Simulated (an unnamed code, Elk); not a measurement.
Band structure of TiB

```
Ti B
1.0
     0.00000    2.10100    2.10100
     2.10100    0.00000    2.10100
     2.10100    2.10100    0.00000
Ti B
1 1
Direct
  0.75000 0.75000 0.75000
  0.00000 0.00000 0.00000
```

Atoms are numbered in the order listed.

The cell is a database entry far from equilibrium at this level of theory, probably a faulty or high-pressure entry; it serves as a test geometry alone. It is an old determination, and later ones may differ.

Spin polarisation is left out, and whether a magnetic state lies lower isn't shown here.

Method: DFT, PBE, all-electron APW+lo, Dirac cores, scalar-relativistic bands with second-variational spin-orbit coupling (Elk 11.2.3 with local patches).

Numerical set-up: a Γ-centred 12×12×12 k mesh, Fermi–Dirac smearing of 0.0816 eV, R·Kmax = 8 on the mean sphere radius, lmax = 10, no spin polarisation; the unnamed code's LAPW agrees with Elk's plain run of this crystal in finding no gap (where the two part, Elk's levels and gaps are left out); second-variational spin–orbit splittings of p shells run somewhat low.

Points in fractions of the reciprocal vectors of this cell: Γ (0, 0, 0), X (-0.5, -0.5, 0), U (-0.375, -0.375, 0.25), K (-0.375, 0, 0.375), L (0, 0, 0.5), W (-0.5, -0.25, 0.25). The path joins them by straight lines in the order Γ–X–U–K–Γ–L–W–X; legs that retrace an earlier one aren't tabulated. Energies are in eV from the Fermi level.

(1) List the levels at U between -8 and 6 eV.

(2) List the levels at Γ between -8 and 6 eV.

(3) List the levels at X between -8 and 6 eV.

(4) What is the band gap?

## Answers

(1) -4.33, -4.29, -3.74 (×2), 0.01, 0.05, 0.76, 0.77, 1.92 (×2), 3.77, 3.79.

(2) -1.94 (×4), -1.93 (×2), 3.30 (×4).

(3) -4.70 (×2), -4.31 (×2), 1.06 (×2), 1.88 (×2), 1.91 (×2), 4.77 (×2).

(4) none: bands cross the Fermi level, a metal.

Wall time of the runs with 2 atoms in the input: unnamed code, 17 s on one thread (processor not recorded). The unnamed code was a development build.
